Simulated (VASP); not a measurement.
The system is MnCrAs.

```xyz
6
Lattice="3.5780 0.0000 0.0000 0.0000 3.5780 0.0000 0.0000 0.0000 6.1263" Properties=species:S:1:pos:R:3 pbc="T T T"
As    1.7890    0.0000    4.4603
As    0.0000    1.7890    1.6660
Mn    1.7890    1.7890    0.0000
Mn    0.0000    0.0000    0.0000
Cr    1.7890    0.0000    2.0505
Cr    0.0000    1.7890    4.0757
```

The cell comes from a database or a generator and needn't be the stable form of this composition.

- Program: VASP 6.6.1
- Task: relaxation of cell and atoms
- Functional: BEEF-vdW
- Potentials or basis: VASP PAW PBE potentials, release 64 (As, Mn_pv, Cr_pv)
- Cutoff: 600 eV
- k mesh: 6 × 6 × 4
- Occupations: fermi-dirac, width 0.05 eV
- Spin: collinear spin, ferromagnetic start
- Starting moments: [0.0, 0.0, 4.0, 4.0, 3.0, 3.0] μB

At the start: pressure 3.6 GPa; volume 13.07 Å³/atom.

Task: Where does the relaxation end?

Result: Over 12 steps the energy falls by 25.9 meV/atom and the volume is 13.75 Å³/atom (+5.2 %); space group P4/nmm (No. 129, to 0.05 Å); moment 9.15 μB per cell.

Step by step:
```csv
step,energy change (eV),largest force (eV/Å),pressure (GPa),volume (Å³)
1,0.0000,0.5183,3.61,78.43
2,-0.0628,0.5360,-1.20,81.82
3,-0.0630,0.5325,-1.44,81.96
4,-0.1081,0.3463,-1.43,82.25
5,-0.1451,0.0860,-0.74,82.76
6,-0.1513,0.1358,1.11,81.77
7,-0.1534,0.0868,0.51,82.10
8,-0.1550,0.0480,-0.09,82.60
9,-0.1550,0.0459,-0.01,82.55
10,-0.1552,0.0131,-0.06,82.56
11,-0.1552,0.0141,-0.06,82.56
12,-0.1552,0.0036,0.06,82.49
```

Final structure:
```yaml
crystal:
  lattice:
    - [3.57424, 0.00000, 0.00000]
    - [0.00000, 3.57424, 0.00000]
    - [0.00000, 0.00000, 6.45723]
  atoms:
    - { symbol: As, position: [0.50000, 0.00000, 0.73586] }
    - { symbol: As, position: [0.00000, 0.50000, 0.26414] }
    - { symbol: Mn, position: [0.50000, 0.50000, 0.00000] }
    - { symbol: Mn, position: [0.00000, 0.00000, 0.00000] }
    - { symbol: Cr, position: [0.50000, 0.00000, 0.35741] }
    - { symbol: Cr, position: [0.00000, 0.50000, 0.64259] }
```

Caveat: the PAW data sets were made with another functional, which shifts forces and pressure a little; only a ferromagnetic start was run, and an antiferromagnetic order may lie lower in energy.

Run time: the BEEF-vdW cell relaxation behind this (6 atoms in its input) needed 29 min of wall time on one MPI rank of AMD EPYC 9R14 (Zen 4). The command was `mpirun -np 1 vasp_std > vasp.out`. The host was shared with other jobs, which can slow a run.
